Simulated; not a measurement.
The system is FeBiO3.

```
Bi Fe O
1.0
     2.78471    1.60776    2.29756
    -2.78471    1.60776    2.29756
     0.00000   -3.21551    2.29756
Bi Fe O
1 1 3
Direct
  0.00000 0.00000 0.00000
  0.50000 0.50000 0.50000
  0.50000 0.50000 0.00000
  0.50000 0.00000 0.50000
  0.00000 0.50000 0.50000
```

Measurements of this composition are mostly on another form, of space group No. 161.

```yaml
Program: an electronic-structure code
Task: single point
Functional: PBE
Potentials_or_basis: built-in PAW
Cutoff: "420 eV (not typed: the program's choice for these potentials)"
k_mesh: 7 × 7 × 7
Occupations: fermi-dirac, width 0.05 eV
Spin: collinear spin, ferromagnetic start
Starting_moments: "[0.0, 3.0, 0.0, 0.0, 0.0] μB"
```

On this cell: pressure -9.7 GPa; largest force under 0.003 eV/Å; net moment 3.30 μB per cell; site moments Bi -0.00; Fe +2.77; O +0.09 μB; band gap on the k mesh none (metal or under the smearing width).

The same run follows on a disturbed copy (atoms moved at random, drawn with an rms of 0.05 Å):

```
Bi Fe O
1.0
     2.78471    1.60776    2.29756
    -2.78471    1.60776    2.29756
     0.00000   -3.21551    2.29756
Bi Fe O
1 1 3
Direct
  0.99272 0.99453 0.00540
  0.50259 0.49610 0.50478
  0.49876 0.50260 0.00393
  0.50149 0.00047 0.50551
  0.99255 0.49235 0.49718
```

Question: What changes?

Answer: The energy (extrapolated to zero smearing) moves by +1.7 meV/atom; pressure -9.6 GPa; largest force 0.422 eV/Å; net moment 3.30 μB per cell; site moments Bi -0.00; Fe +2.75; O +0.09 μB; band gap on the k mesh none (metal or under the smearing width).

Forces on the atoms (eV/Å):
```
Bi  -0.035 -0.138 -0.034
Fe  -0.370 -0.054 -0.196
O    0.018  0.049  0.032
O    0.154 -0.039 -0.097
O    0.232  0.182  0.296
```

Stress tensor (GPa, compression positive):
```
 -9.20   0.04   0.07
  0.04  -9.25   0.08
  0.07   0.08 -10.22
```

Caveats: spin-orbit coupling is left out, which moves the levels of the heavy elements; a cell with one magnetic atom can't hold antiferromagnetic order, which such compounds often take; semilocal functionals often make such compounds metallic where correlation or magnetic order opens a gap, which also shifts bond lengths.

Timing: of two timed runs behind this (PBE single point; inputs of 5 atoms), the shorter took 6.5 s of wall time and the longer 41 s, on 2 threads of Intel Xeon Platinum 8375C (Ice Lake). Launch command: `dft run input.yaml --threads 2 --pin off --max-ram 5120MiB --backend cpu --events-out ev --progress --plain --runs-dir out`. The hosts were shared, so the times are rough. The program was a development build.
